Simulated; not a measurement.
SiO2: random displacements

All numbers below come from an electronic-structure code, DFT PBE, scalar-relativistic, plane waves, PAW. The runs took a 420 eV cutoff, a Γ-centred 6×6×4 mesh and Gaussian smearing (0.05 eV). No spin polarisation. Energies are free energies at this smearing, counted from the undisturbed cell; pressure is positive in compression.

The undisturbed cell (relaxed at this level):

```xyz
9
Lattice="5.0201 0.0000 0.0000 -2.5101 4.3476 0.0000 0.0000 0.0000 5.5090" Properties=species:S:1:pos:R:3 pbc="T T T"
Si    2.3922    0.0000    1.8363
Si   -1.1961    2.0717    3.6726
Si    1.3140    2.2759    0.0000
O     1.4386    1.1120    1.1318
O     3.3378    0.6899    2.9681
O     2.7538    2.5457    4.8044
O     0.2437    1.8019    4.3772
O    -1.0714    3.2356    2.5409
O     0.8277    3.6577    0.7046
```

After a displacement of all atoms with no net shift and a strain of the cell, the run gives ΔE = 287.5 meV/atom; stress (xx, yy, zz, yz, xz, xy; compression positive) (-0.54, 16.46, 5.24, 3.60, 0.81, -7.69) GPa; gap on the mesh 4.52 eV.

```tsv
atom	Fx (eV/Å)	Fy	Fz
Si1	-0.368	2.010	1.784
Si2	-2.997	-2.403	1.093
Si3	7.387	-9.304	-5.422
O4	-2.412	1.595	-0.836
O5	1.202	-0.964	-0.919
O6	-4.114	1.552	1.799
O7	2.623	-0.870	-0.281
O8	1.328	1.040	-2.149
O9	-2.650	7.344	4.931
```

Which displacements (Å, in the unstrained cell) and strain were applied?

```tsv
atom	ux	uy	uz
Si1	0.01	-0.10	-0.05
Si2	0.06	0.09	-0.02
Si3	-0.07	0.05	0.08
O4	0.19	-0.05	-0.09
O5	-0.16	0.07	0.03
O6	0.23	-0.16	0.12
O7	-0.02	0.09	0.00
O8	-0.14	0.09	0.04
O9	-0.09	-0.07	-0.13
```
Strain (Voigt, engineering shear): (0.0102, -0.0093, 0.0000, -0.0090, -0.0199, -0.0181).

Cost: 1 run of about 0.87 core-minutes, on Intel Xeon Processor @ 2.50GHz (Skylake/Cascade Lake) (shared hosts).